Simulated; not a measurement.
Na2Te (started from an entry of an open crystallographic database), relaxed with r2SCAN, was run in a plane-wave code under altered settings. All numbers are computed, without spin polarisation but where a row says otherwise.

```yaml
crystal:
  lattice:
    - [0.00000, 3.63908, 3.63908]
    - [3.63908, 0.00000, 3.63908]
    - [3.63908, 3.63908, 0.00000]
  atoms:
    - { symbol: Na, position: [0.25000, 0.25000, 0.25000] }
    - { symbol: Na, position: [0.75000, 0.75000, 0.75000] }
    - { symbol: Te, position: [0.00000, 0.00000, 0.00000] }
```

The base run's other keys:
```yaml
kpoints:
  mp_grid: { grid: [4, 4, 4] }
hamiltonian:
  xc: hse06
scf:
  occupations: { method: fixed }
  n_extra_bands: 4
```

It takes 12 iterations with 1893 plane waves at 420 eV and 8 k points, and leaves a mean stress of +0.10 GPa. The gap over this mesh is 2.886 eV.

Outcomes, with energy and stress as changes against the base:

| setting | outcome | ΔF (meV/atom) | Δ mean stress (GPa) | gap on the mesh (eV) | iterations |
| --- | --- | --- | --- | --- | --- |
| PBE hybrid, exx coeff 0.75, omega 0.1 1/Å | converged | – | -0.7 | 5.552 | 17 |
| PBE hybrid, exx coeff -0.2, omega 0.3 1/Å | refused | – | – | – | – |
| PBE hybrid, exx coeff 0.75, unscreened | converged | – | -0.6 | 6.617 | 16 |
| hamiltonian.xc: lc_wpbe | converged | – | -0.5 | 7.301 | 13 |
| scf.mixing.ndim: 2 | converged | 0.0 | 0.0 | 2.886 | 12 |

A dash marks a value that wasn't obtained or can't be compared. Stress is positive in compression.

- PBE hybrid, exx coeff 0.75, omega 0.1 1/Å. That is 75 % exact exchange, screened with ω = 0.1 1/Å, against HSE06's 25 % screened at 0.208 1/Å. The mean stress moves by -0.7 GPa and the gap on the mesh by +2.667 eV (to 5.552). Totals of different functionals aren't comparable. The program warns that on this mesh the truncation of the exchange isn't bounded, so part of the change can be an error of the mesh.
- PBE hybrid, exx coeff -0.2, omega 0.3 1/Å. The input is refused before any iteration. Error: invalid value for `hamiltonian.xc.exx.coeff`: must be finite and in (0, 1]; got -0.2
- PBE hybrid, exx coeff 0.75, unscreened. That is 75 % exact exchange, at all ranges, against HSE06's 25 % screened at 0.208 1/Å. The mean stress moves by -0.6 GPa and the gap on the mesh by +3.731 eV (to 6.617). Totals of different functionals aren't comparable.
- hamiltonian.xc: lc_wpbe. The mean stress moves by -0.5 GPa and the gap on the mesh by +4.415 eV (to 7.301). It's another functional on the same cell, so totals aren't comparable.

Within 1 meV an atom, 0.1 GPa and 0.005 eV of the base stay: scf.mixing.ndim: 2.

No spin-orbit coupling is included; it can move band edges with weight on the heavy atoms by tenths of an eV.

The stress of a hybrid is loosely converged in these runs.

The meshes of the hybrids are coarse, so their gaps aren't converged to the digits shown.

Run times: 5 of the runs behind this (inputs of 3 atoms) took 14 to 19 s of wall time each (median 17 s), on 4 threads (processor not recorded). Of these: HSE06 single point, 14 s. Launch command: `dft run input.yaml --threads 4 --pin off --max-ram 3686MiB --backend cpu --events-out ev --progress --plain --runs-dir out`. The program was a development build.
